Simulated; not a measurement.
# MoSe2: one cell, many SCF starts

Aim: see which self-consistent states MoSe2 reaches from different starts at one fixed geometry, and which of them is lowest. System: MoSe₂, the deposited crystal structure (space group R3m, primitive cell doubled); the cell holds 6 atoms. Source: COD entry 1528933; the sample's temperature and pressure aren't taken into account.

Program: an electronic-structure code. Level of theory: DFT PBE, PAW, plane waves, scalar-relativistic. These are calculated values, not measurements.

**1. The starting structure**

It takes space group R3m (No. 160, trigonal). Conventional cell: a = 3.292 Å, b = 3.292 Å, c = 19.392 Å, α = 90.00°, β = 90.00°, γ = 120.00°. Around Se (site symmetry 3m) lie 3 Mo at 2.49 Å. Mo (site symmetry 3m) has 6 Se at 2.49 Å in its first shell of neighbours.

As a file:

```
CELL_PARAMETERS angstrom
-1.64600 -0.95032 12.92800
1.64600 -0.95032 12.92800
0.00000 1.90064 12.92800
ATOMIC_POSITIONS crystal
Se 0.12518 0.12518 0.12518
Se 0.62518 0.62518 0.62518
Mo 0.33335 0.33335 0.33335
Mo 0.83335 0.83335 0.83335
Se 0.20835 0.20835 0.20835
Se 0.70835 0.70835 0.70835
```

In tables a label like Se6 counts atoms in the order of input.yaml; a structure file may count by element.

Planned first: parallel moments, plain SCF; opposed moments +-, plain SCF; no spin polarisation; spin on, no moments given (the program may seed its own), plain SCF. Further starts follow from what these give.

“Plain SCF” means no search for lower states. 

Site moments are integrals over atomic spheres and don't add up to the total.

**2. Parallel moments, plain SCF**

The input, input.yaml:

```yaml
crystal:
  lattice:
    - [-1.64600095, -0.95031909, 12.928]
    - [1.64600095, -0.95031909, 12.928]
    - [0.0, 1.90063818, 12.928]
  atoms:
    - { symbol: Se, position: [0.12518333, 0.12518333, 0.12518333] }
    - { symbol: Se, position: [0.62518333, 0.62518333, 0.62518333] }
    - { symbol: Mo, position: [0.33335, 0.33335, 0.33335], spin: 2.0 }
    - { symbol: Mo, position: [0.83335, 0.83335, 0.83335], spin: 2.0 }
    - { symbol: Se, position: [0.20835, 0.20835, 0.20835] }
    - { symbol: Se, position: [0.70835, 0.70835, 0.70835] }
magnetization:
  spin_polarized: true
hamiltonian:
  xc: pbe
  pseudopotentials: { kind: paw }
basis:
  ecutwfc: 420
kpoints:
  mp_grid: { grid: [6, 6, 6] }
scf:
  occupations: { method: fermi_dirac, width: 0.1 }
  lower_state_search: "off"
output:
  forces: true
  stress: true
  write_density: true
  write_potential: true
  elf: true
  volumetric_format: npy
```

On the command line:

```console
$ dft run input.yaml --threads 2 --pin off --max-ram 5120MiB --backend cpu --events-out ev --progress --plain --runs-dir out
```

Output, shortened:

```text
basis.fft_grid_basis auto: the FFT boxes are laid along the combinations [[1, -1, 0], [0, 1, 0], [0, -1, 1]] of the cell's own vectors, 3.292, 13.067 and 3.292 Å long. The dense box has 24×90×24 points. Along the cell's own vectors, as sized, it would have 90×90×90, 14.06 times as many. [...]
Pseudopotentials: kind: paw
Pseudopotential: Se, paw, valence charge 16, recommended cutoff 420 eV (normal), Se.paw
Pseudopotential: Mo, paw, valence charge 14, recommended cutoff 420 eV (normal), Mo.paw
Functional definition: PBE
[...]
Crystal: 6 atoms, lattice volume = 121.334 Å³
Basis set: ecut = 420 eV, 2407 PW (Γ), FFT grids on a1−a2, a2, −a2+a3, exchange–correlation on 48×180×48 points (8 copies of the dense FFT grid, shifted against one another)
Bands: 58, of which v1, the nominal top of the filled ones, is band 46 counted from 1 (45 counted from 0)
Symmetry: 12 space group operations
Space group: R3m (ITA 160), of the structure as read, at distance tolerance 5.0e-5 Å
Magnetic group: BNS 160.65 (UNI 1295), of the structure as read, at distance tolerance 5.0e-5 Å
k-points: 32 of 216 (time reversal used)
[...]
Starting moments: Σ|m| = 4 μB on 2 of 6 sites
[...]
SCF iter   1: F=—  HF=-31792.971680 eV  |F-HF|=—  |Δ(HF+E_count)|=         —  Δρ=7.83e-2 (↑7.83e-2 ↓3.59e-2)  dr2=7.90e0  dr2_m=2.84e0  M=0.037 μB ∫|m|=1.053 μB  β_m=0.30  ethr=3.10e-3  ⟨swp⟩=6.2  Hψ=13174  notcnv=0
[...]
spin=Collinear: Kerker preconditioning applied to the charge; magnetization (m = ρ↑ − ρ↓) channel mixes plain (no charge-response kernel on spin).
[...]
WARN: the starting moments were not kept: the SCF closed with an absolute magnetisation of 3.5e-6 μB, where they sum to 4 μB in size (2 sites). That is at most 0.1 of that sum. Measured as dr2_m measures the in/out step, that magnetisation stands 4.7e-13 eV from none, at or under the [...]
SCF converged after 17 iterations
Magnetization: -0.0000 μB (46.0000 up, 46.0000 down)
Absolute magnetization: 0.0000 μB (∫|ρ↑−ρ↓|, with the PAW one-centre terms)
Spin contamination: 0.0000 ħ² per cell (⟨S²⟩ above its minimum at these occupations)
Per-site moments (μB) at R_I (Å): [(-8.039522625588409e-8, 1.027367836773069), (-8.039522625588424e-8, 1.0273678367730685), (-2.461473870735831e-7, 1.0273678367730685), (-2.46147387073583e-7, 1.027367836773069), (-1.1419080970280819e-7, 1.029092967624554), (-1.1419080970280768e-7, [...]
Free energy (F): -31792.230679 eV
[...]
E sigma→0 (E₀):  -31792.229845 eV
Entropy (-TS):   -0.001668 eV (-0.278 meV/atom)
Fermi energy:    12.840914 eV
[...]
--- Forces (eV/Å), atoms counted from 1 ---
  atom   1  Se    -0.00000000     0.00000000    -1.12830529
  atom   2  Se    -0.00000000     0.00000000    -1.12830529
  atom   3  Mo     0.00000000     0.00000000     0.11021269
  atom   4  Mo     0.00000000     0.00000000     0.11021269
  atom   5  Se     0.00000000     0.00000000     1.01809390
  atom   6  Se     0.00000000     0.00000000     1.01809390
[...]
--- Stress (GPa, compression-positive) ---
        5.964502       0.000000       0.000000
        0.000000       5.964502       0.000000
        0.000000       0.000000      11.110970
  P = ⅓ Tr σ = 7.6800 GPa (76.800 kbar)
--- Band table (eV; the first three rows and the last of 64) ---
[...]
```

Run time: 48 s. Hardware: 2 threads of Arm Neoverse V2, shared host; peak memory 0.59 GiB.

Result: non-magnetic, a gap of 0.87 eV on the k-mesh.

Density in a lattice plane of the grid's cell (edges 3.29 and 3.29 Å, at 0.000 of the third edge), which holds Mo.

Ten even steps from '0' (0.14 e/Å³) to '9' (6.55 e/Å³):
```
000000000000000000000000
000000000000000000000000
000000000000000000000000
000000000000000000000000
000000000000000000000000
000000000000000000000000
000111100000000000000000
011223221100000000000000
012345543210000000000000
023567776532100000000000
023578998764210000000000
013579999986421000000000
012478999998631000000000
001357999999752100000000
000135799999753100000000
000013578888753210000000
000001245676543110000000
000000123344432100000000
000000001122211100000000
000000000000000000000000
```
Columns run along the first of these edges and rows up along the second, over one cell in 24 and 20 even steps from the bottom left corner. Atoms in the plane (fractional): Mo at (0.33, 0.33).

ELF in the same plane.

Ten even steps from '0' (0.15) to '9' (0.75):
```
443332110000000000112333
333333221100000000112333
222222222110000000112222
111111122111000000112221
000000111111100000111111
011111100000000000000000
023444321000000000000000
135788764310000000000000
146899998642000000000000
257999999875200000100000
157999888998520000111000
147998645799852100111100
036998622479985200112110
024899853358997410112211
013589986668998530112321
111368999889999631012332
211135789999998631012333
321112467888876531011233
432110123455554310011234
443321000112221100012334
```
Columns run along the first of these edges and rows up along the second, over one cell in 24 and 20 even steps from the bottom left corner. Atoms in the plane (fractional): Mo at (0.33, 0.33).

Both are smooth fields of the valence electrons: close to the nuclei they are not physical.

Outside the cores ELF peaks at 0.90 beside Se, off the lines to its neighbours, 0.9 Å from Se; 0.79 on the Se–Mo line, 0.8 Å from Se.

**3. Opposed moments +-, plain SCF**

Edit input.yaml of step 2 so:

```diff
@@ -9,3 +9,3 @@
     - { symbol: Mo, position: [0.33335, 0.33335, 0.33335], spin: 2.0 }
-    - { symbol: Mo, position: [0.83335, 0.83335, 0.83335], spin: 2.0 }
+    - { symbol: Mo, position: [0.83335, 0.83335, 0.83335], spin: -2.0 }
     - { symbol: Se, position: [0.20835, 0.20835, 0.20835] }
@@ -27,5 +27 @@
   stress: true
-  write_density: true
-  write_potential: true
-  elf: true
-  volumetric_format: npy
```

On the command line:

```console
$ dft run input.yaml --threads 2 --pin off --max-ram 5120MiB --backend cpu --events-out ev --progress --plain --runs-dir out
```

Output, shortened:

```text
basis.fft_grid_basis auto: the FFT boxes are laid along the combinations [[1, 0, -1], [0, 1, -1], [0, 0, 1]] of the cell's own vectors, 3.292, 3.292 and 13.067 Å long. The dense box has 24×24×90 points. Along the cell's own vectors, as sized, it would have 90×90×90, 14.06 times as many. [...]
[... 10 lines as in an earlier run ...]
Basis set: ecut = 420 eV, 2407 PW (Γ), FFT grids on a1−a3, a2−a3, a3, exchange–correlation on 48×48×180 points (8 copies of the dense FFT grid, shifted against one another)
[... 1 line as in an earlier run ...]
Symmetry: 6 space group operations
[... 1 line as in an earlier run ...]
Magnetic group: BNS 160.68 (UNI 1298), of the structure as read, at distance tolerance 5.0e-5 Å
[... 7 lines as in an earlier run ...]
Starting moments: Σ|m| = 4 μB on 2 of 6 sites
Starting magnetic order: antiferromagnet; a translation exchanges its spin sublattices: spin-degenerate at every k-point
[... 2 lines as in an earlier run ...]
[...]
WARN: the starting moments were not kept: the SCF closed with an absolute magnetisation of 6.6e-6 μB, where they sum to 4 μB in size (2 sites). That is at most 0.1 of that sum. Measured as dr2_m measures the in/out step, that magnetisation stands 1.5e-12 eV from none, at or under the [...]
SCF converged after 15 iterations
Magnetization: 0.0000 μB (46.0000 up, 46.0000 down)
Absolute magnetization: 0.0000 μB (∫|ρ↑−ρ↓|, with the PAW one-centre terms)
Spin contamination: 0.0000 ħ² per cell (⟨S²⟩ above its minimum at these occupations)
Per-site moments (μB) at R_I (Å): [(-1.759947756682314e-7, 1.027367836773069), (1.7599477566823135e-7, 1.0273678367730685), (2.6292853701401244e-7, 1.0273678367730685), (-2.629285370140124e-7, 1.027367836773069), (-2.4682489969403653e-7, 1.029092967624554), (2.468248996940362e-7, [...]
Free energy (F): -31792.230679 eV
[...]
E sigma→0 (E₀):  -31792.229846 eV
Entropy (-TS):   -0.001668 eV (-0.278 meV/atom)
Fermi energy:    12.840916 eV
[... 28 lines left out: energy terms, forces, stress ...]
```

Run time: 14 s. Hardware: 2 threads of Arm Neoverse V2, shared host; peak memory 0.55 GiB.

This is the state of step 2 again (non-magnetic), after 15 iterations.

**4. No spin polarisation**

Edit input.yaml of step 3 so:

```diff
@@ -8,8 +8,6 @@
     - { symbol: Se, position: [0.62518333, 0.62518333, 0.62518333] }
-    - { symbol: Mo, position: [0.33335, 0.33335, 0.33335], spin: 2.0 }
-    - { symbol: Mo, position: [0.83335, 0.83335, 0.83335], spin: -2.0 }
+    - { symbol: Mo, position: [0.33335, 0.33335, 0.33335] }
+    - { symbol: Mo, position: [0.83335, 0.83335, 0.83335] }
     - { symbol: Se, position: [0.20835, 0.20835, 0.20835] }
     - { symbol: Se, position: [0.70835, 0.70835, 0.70835] }
-magnetization:
-  spin_polarized: true
 hamiltonian:
```

On the command line:

```console
$ dft run input.yaml --threads 2 --pin off --max-ram 5120MiB --backend cpu --events-out ev --progress --plain --runs-dir out
```

Output, shortened:

```text
[... 12 lines as in an earlier run ...]
Bands: 52, of which v1, the nominal top of the filled ones, is band 46 counted from 1 (45 counted from 0)
[... 8 lines as in an earlier run ...]
[...]
[... 2 lines as in an earlier run ...]
SCF iter   1: F=—  HF=-31792.217378 eV  |F-HF|=—  |Δ(HF+E_count)|=         —  Δρ=4.82e-3  dr2=7.11e-3  ethr=1.77e-3  ⟨swp⟩=5.3  Hψ=5561  notcnv=0
[...]
SCF iter   8: F=-31792.230679 eV  HF=-31792.230679 eV  |F-HF|=2.70e-9  |Δ(HF+E_count)|=   1.01e-7  Δρ=1.84e-6  dr2=7.99e-9  ethr=1.09e-10  ⟨swp⟩=4.0  Hψ=6050  notcnv=0
[...]
SCF converged after 8 iterations
Free energy (F): -31792.230679 eV
[...]
E sigma→0 (E₀):  -31792.229845 eV
Entropy (-TS):   -0.001668 eV (-0.278 meV/atom)
Fermi energy:    12.840895 eV
[... 28 lines left out: energy terms, forces, stress ...]
```

Run time: 6.9 s. Hardware: 2 threads of Arm Neoverse V2, shared host; peak memory 0.44 GiB.

The run ends in the same state as step 2 (non-magnetic); it took 8 iterations.

**5. Spin on, no moments given (the program may seed its own), plain SCF**

Edit input.yaml of step 4 so:

```diff
@@ -25 +25,7 @@
   stress: true
+  write_density: true
+  write_potential: true
+  elf: true
+  volumetric_format: npy
+magnetization:
+  spin_polarized: true
```

On the command line:

```console
$ dft run input.yaml --threads 2 --pin off --max-ram 5120MiB --backend cpu --events-out ev --progress --plain --runs-dir out
```

Output, shortened:

```text
[... 12 lines as in an earlier run ...]
Bands: 56, of which v1, the nominal top of the filled ones, is band 46 counted from 1 (45 counted from 0)
[... 8 lines as in an earlier run ...]
[...]
[... 2 lines as in an earlier run ...]
SCF iter   1: F=—  HF=-31793.466572 eV  |F-HF|=—  |Δ(HF+E_count)|=         —  Δρ=2.04e-2 (↑2.04e-2 ↓2.04e-2)  dr2=4.90e0  dr2_m=0.00e0  M=0.000 μB ∫|m|=0.000 μB  β_m=0.30  ethr=3.10e-3  ⟨swp⟩=6.3  Hψ=6331  notcnv=0
[...]
[... 1 line as in an earlier run ...]
[...]
SCF iter  13: F=-31792.230679 eV  HF=-31792.230679 eV  |F-HF|=1.21e-8  |Δ(HF+E_count)|=   2.64e-7  Δρ=1.06e-6 (↑1.06e-6 ↓1.06e-6)  dr2=7.79e-9  dr2_m=0.00e0  M=0.000 μB ∫|m|=0.000 μB  ethr=1.09e-10  ⟨swp⟩=9.8  Hψ=11485  notcnv=0
[...]
SCF converged after 13 iterations
Magnetization: 0.0000 μB (46.0000 up, 46.0000 down)
Absolute magnetization: 0.0000 μB (∫|ρ↑−ρ↓|)
Spin contamination: 0.0000 ħ² per cell (⟨S²⟩ above its minimum at these occupations)
Per-site moments (μB) at R_I (Å): [(0.0, 1.027367836773069), (0.0, 1.0273678367730685), (0.0, 1.0273678367730685), (0.0, 1.027367836773069), (0.0, 1.029092967624554), (0.0, 1.0290929676245544)]
Free energy (F): -31792.230679 eV
[...]
E sigma→0 (E₀):  -31792.229846 eV
Entropy (-TS):   -0.001668 eV (-0.278 meV/atom)
Fermi energy:    12.840922 eV
[... 33 lines left out: energy terms, forces, stress, bands ...]
```

Wall time 23 s (2 threads of Arm Neoverse V2, shared host); peak memory 0.57 GiB.

This is the state of step 2 again (non-magnetic), after 13 iterations.

**6. Parallel moments scaled by 1.5, plain SCF**

The input, input.yaml:

```yaml
crystal:
  lattice:
    - [-1.64600095, -0.95031909, 12.928]
    - [1.64600095, -0.95031909, 12.928]
    - [0.0, 1.90063818, 12.928]
  atoms:
    - { symbol: Se, position: [0.12518333, 0.12518333, 0.12518333] }
    - { symbol: Se, position: [0.62518333, 0.62518333, 0.62518333] }
    - { symbol: Mo, position: [0.33335, 0.33335, 0.33335], spin: 3.0 }
    - { symbol: Mo, position: [0.83335, 0.83335, 0.83335], spin: 3.0 }
    - { symbol: Se, position: [0.20835, 0.20835, 0.20835] }
    - { symbol: Se, position: [0.70835, 0.70835, 0.70835] }
magnetization:
  spin_polarized: true
hamiltonian:
  xc: pbe
  pseudopotentials: { kind: paw }
basis:
  ecutwfc: 420
kpoints:
  mp_grid: { grid: [6, 6, 6] }
scf:
  occupations: { method: fermi_dirac, width: 0.1 }
  lower_state_search: "off"
output:
  forces: true
  stress: true
```

On the command line:

```console
$ dft run input.yaml --threads 2 --pin off --max-ram 5120MiB --backend cpu --events-out ev --progress --plain --runs-dir out
```

Output, shortened:

```text
[... 12 lines as in an earlier run ...]
Bands: 59, of which v1, the nominal top of the filled ones, is band 46 counted from 1 (45 counted from 0)
[... 10 lines as in an earlier run ...]
Starting moments: Σ|m| = 6 μB on 2 of 6 sites
[... 2 lines as in an earlier run ...]
SCF iter   1: F=—  HF=-31792.069527 eV  |F-HF|=—  |Δ(HF+E_count)|=         —  Δρ=7.69e-2 (↑7.69e-2 ↓3.66e-2)  dr2=7.98e0  dr2_m=2.75e0  M=0.161 μB ∫|m|=1.716 μB  β_m=0.30  ethr=3.10e-3  ⟨swp⟩=6.1  Hψ=13458  notcnv=0  defer=22
[...]
[... 1 line as in an earlier run ...]
[...]
spin-set hold released at iteration 2 (the charge has settled, or the pull on large starting moments outlasts its swing): the magnetisation degrees of freedom join the quasi-Newton model from the next iteration; the mixer history was flushed
[...]
SCF iter  13: F=-31792.230679 eV  HF=-31792.230679 eV  |F-HF|=1.89e-10  |Δ(HF+E_count)|=  1.96e-10  Δρ=5.58e-7 (↑5.58e-7 ↓4.73e-7)  dr2=2.21e-9  dr2_m=1.24e-11  M=0.000 μB ∫|m|=0.000 μB  ethr=9.40e-12  ⟨swp⟩=1.8  Hψ=11167  notcnv=0
WARN: the starting moments were not kept: the SCF closed with an absolute magnetisation of 8.9e-6 μB, where they sum to 6 μB in size (2 sites). That is at most 0.1 of that sum. Measured as dr2_m measures the in/out step, that magnetisation stands 3.7e-12 eV from none, at or under the [...]
SCF converged after 13 iterations
Magnetization: 0.0000 μB (46.0000 up, 46.0000 down)
Absolute magnetization: 0.0000 μB (∫|ρ↑−ρ↓|, with the PAW one-centre terms)
Spin contamination: 0.0000 ħ² per cell (⟨S²⟩ above its minimum at these occupations)
Per-site moments (μB) at R_I (Å): [(-5.654951790235294e-7, 1.027367836773069), (-5.654951790272973e-7, 1.0273678367730685), (1.4690296372145755e-6, 1.0273678367730685), (1.4690296372200882e-6, 1.027367836773069), (-6.386898150142101e-7, 1.029092967624554), (-6.386898150366097e-7, [...]
Free energy (F): -31792.230679 eV
[...]
E sigma→0 (E₀):  -31792.229846 eV
Entropy (-TS):   -0.001668 eV (-0.278 meV/atom)
Fermi energy:    12.840923 eV
[... 28 lines left out: energy terms, forces, stress ...]
```

Run time: 26 s. Hardware: 2 threads of Arm Neoverse V2, shared host; peak memory 0.58 GiB.

The run ends in the same state as step 2 (non-magnetic); it took 13 iterations.

**7. All ends together**

| step | iterations | state | moments of Mo3 Mo4 (μB) | total (μB) | gap (eV) | pressure (GPa) | above lowest (meV/atom) |
| --- | --- | --- | --- | --- | --- | --- | --- |
| 2 | 17 | 1 | 0.00 0.00 | 0.00 | 0.87 | 7.7 | 0.0 |
| 3 | 15 | 1 | 0.00 0.00 | 0.00 | 0.87 | 7.7 | 0.0 |
| 4 | 8 | 1 | 0.00 0.00 | 0.00 | 0.87 | 7.7 | 0.0 |
| 5 | 13 | 1 | 0.00 0.00 | 0.00 | 0.87 | 7.7 | 0.0 |
| 6 | 13 | 1 | 0.00 0.00 | 0.00 | 0.87 | 7.7 | 0.0 |

States are numbered from the lowest. Starts by step: 2 parallel moments, plain SCF; 3 opposed moments +-, plain SCF; 4 no spin polarisation; 5 spin on, no moments given (the program may seed its own), plain SCF; 6 parallel moments scaled by 1.5, plain SCF.

The 5 runs of this session took 2 min in all, from 6.9 s to 48 s each.

Decimal logarithm of the largest residual (eV) by iteration, counted through all cycles of a run:

| iteration | step 2 | step 3 | step 4 | step 5 | step 6 |
| --- | --- | --- | --- | --- | --- |
| 1 | 0.9 | 0.9 | -2.1 | 0.7 | 0.9 |
| 2 | 0.3 | 0.2 | -2.6 | 0.4 | 0.4 |
| 3 | -0.1 | -0.1 | -2.9 | 0.1 | 0.1 |
| 4 | -0.4 | -0.4 | -4.9 | -0.1 | -0.7 |
| 5 | -0.6 | -0.6 | -5.6 | -0.8 | -1.1 |
| 7 | -1.1 | -1.1 | -7.0 | -2.9 | -2.5 |
| 8 | -1.4 | -1.4 | -8.1 | -3.8 | -4.1 |
| 10 | -3.8 | -3.9 | - | -4.3 | -6.2 |
| 11 | -4.2 | -4.9 | - | -5.1 | -7.2 |
| 13 | -5.2 | -7.2 | - | -8.1 | -8.7 |
| 14 | -5.7 | -8.3 | - | - | - |
| 16 | -8.4 | - | - | - | - |
| 17 | -9.8 | - | - | - | - |

**8. Summary of results**

```
         quantity                    value
  distinct states  1 from 5 converged runs
     lowest state             non-magnetic
     total moment         0.00 μB per cell
gap on the k-mesh                  0.87 eV
         pressure                  7.7 GPa
    largest force               1.128 eV/Å
```

The 5 converged runs end in 1 distinct state. Spin polarisation gains nothing here: every starting moment dies out; orders that need a larger cell weren't tried. The search isn't exhaustive: larger magnetic cells and non-collinear orders weren't tried.
